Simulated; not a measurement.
# Two states of GdSe

```
Gd Se
1.0
     0.00000    5.75554    5.75554
     2.87777    0.00000    2.87777
     2.87777    2.87777    0.00000
Gd Se
2 2
Direct
  0.00000 0.00000 0.00000
  0.50000 0.00000 0.00000
  0.25000 0.50000 0.50000
  0.75000 0.50000 0.50000
```

Method: PBE, with U_eff = 6.54 eV on Gd f (all-electron-ortho-atomic projectors); PAW, plane waves to 420 eV, 3×6×6 Γ-centred mesh, fermi-dirac occupations (width 0.1 eV), atoms fixed.

State A: Gd1 up, Gd2 up (collinear spin). State B: Gd1 down, Gd2 up (collinear spin).

**Question.** Which state is lower, and how do they differ?

**Answer.** State B is lower by 16.1 meV an atom at zero smearing; in free energy at this smearing B lies -14.9 meV an atom from A.

| state | free energy (meV/atom) | largest moment in a small sphere (μB) | net moment (μB/cell) | gap on mesh (eV) | pressure (GPa) | largest force (eV/Å) |
| --- | --- | --- | --- | --- | --- | --- |
| A | 14.9 | 7.05 | 14.28 | metal | 3.8 | 0.00 |
| B | 0.0 | 7.11 | 0.00 | metal | 3.9 | 0.00 |

Origin: a database entry at a rescaled volume. Caveats: the k mesh is coarse if the cell is a metal.

Timing: of two timed runs behind this (inputs of 4 atoms), the shorter needed 2.7 min of wall time and the longer 3 min, on one thread (processor not recorded). The program was a development build.
